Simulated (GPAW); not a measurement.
A run of GPAW 26.7.0 is set up as follows.

Contents of run.py:

```python
from ase import Atoms
from ase.calculators.mixing import SumCalculator
from ase.filters import FrechetCellFilter
from ase.io import write
from ase.optimize import BFGS
from dftd3.ase import DFTD3
from gpaw import GPAW, PW, setup_paths

setup_paths.insert(0, '.')

atoms = Atoms(['Ta', 'Ba', 'O', 'O', 'O'],
              cell=[[4.130846, 0.0, 0.0],
                    [0.0, 4.130846, 0.0],
                    [0.0, 0.0, 4.130846]],
              scaled_positions=[[0.5, 0.5, 0.5],
                                [0.0, 0.0, 0.0],
                                [0.5, 0.5, 0.0],
                                [0.5, 0.0, 0.5],
                                [0.0, 0.5, 0.5]],
              pbc=True)

calc = GPAW(mode=PW(800),
            xc='PBEsol',
            kpts={'size': (6, 6, 6), 'gamma': True},
            occupations={'name': 'fermi-dirac', 'width': 0.05},
            nbands=37,
            convergence={'density': 1e-05, 'forces': 0.0001},
            maxiter=150,
            txt='gpaw.txt')
atoms.calc = SumCalculator([calc, DFTD3(method='pbesol', damping='d3zero')])
opt = BFGS(FrechetCellFilter(atoms), trajectory='relax.traj', logfile='-')
done = opt.run(fmax=0.02, steps=60)
calc.write('gs.gpw')
write('result.traj', atoms)
print('Converged:', done)
print('Cell:', atoms.cell.cellpar().round(4))
print('Volume:', round(atoms.get_volume(), 4))
print(atoms.get_scaled_positions().round(5))
```

Potentials or basis: PAW data sets generated in the run's folder for this functional, pw.

Launch:

```bash
$ gpaw-setup -f PBEsol Ba O Ta
$ OMP_NUM_THREADS=1 python run.py
```

Task: Estimate the dispersion energy per atom.

Result: -0.143 eV.

Task: Predict the relaxed volume.

Result: 13.43 Å³/atom.

Final structure:
```
Ta Ba O
1.0
     4.06468    0.00000    0.00000
     0.00000    4.06468    0.00000
     0.00000    0.00000    4.06468
Ta Ba O
1 1 3
Direct
  0.50000 0.50000 0.50000
  0.00000 0.00000 0.00000
  0.50000 0.50000 0.00000
  0.50000 0.00000 0.50000
  0.00000 0.50000 0.50000
```

Caveat: the real-space grid changes only in steps as the cell moves; an odd number of electrons without spin polarisation forces a metal; a magnetic or distorted state may lie lower; pairwise dispersion overbinds metals, which lowers pressure and volume. Spin-orbit coupling is left out, which matters for the levels of Ba, Ta.

Timing: the PBEsol+D3 cell relaxation behind this (5 atoms in its input) took 2.4 min on one thread of Arm Neoverse V2. The host was shared with other jobs, which can slow a run.
